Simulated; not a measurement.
# Te: the effect of functional

The system is Te.

```
CELL_PARAMETERS angstrom
4.45400 0.00000 0.00000
-2.22700 3.85728 0.00000
0.00000 0.00000 5.92400
ATOMIC_POSITIONS crystal
Te 0.73100 0.73100 0.00000
Te 0.00000 0.26900 0.66667
Te 0.26900 0.00000 0.33333
```

Alike in all runs:

| Property | Result |
| --- | --- |
| Program | unnamed code |
| Task | band structure |
| Potentials or basis | all-electron LAPW, scalar-relativistic |
| Basis error allowed | 0.002 eV/atom |
| k mesh | 7 × 7 × 5 |
| Occupations | fermi-dirac, width 0.05 eV |
| Spin | no spin polarisation |

```csv
functional,cutoff,pressure (GPa),largest force (eV/Å)
PBEsol,215 eV (chosen from the basis error),?,?
LDA,216 eV (chosen from the basis error),-1.9,0.05
r2SCAN,215 eV (chosen from the basis error),0.9,0.10
PBE,215 eV (chosen from the basis error),1.5,0.14
```

What does the run with functional PBEsol give?

Pressure -0.9 GPa; largest force 0.10 eV/Å.

Wall time of the runs with 3 atoms in the input: LDA band structure, 26 s; PBEsol band structure, 27 s; PBE band structure, 28 s; r2SCAN band structure, 30 s. They ran on 2 threads of Arm Neoverse V2. This isn't a like-for-like benchmark. The hosts were shared, and the program was a development build.
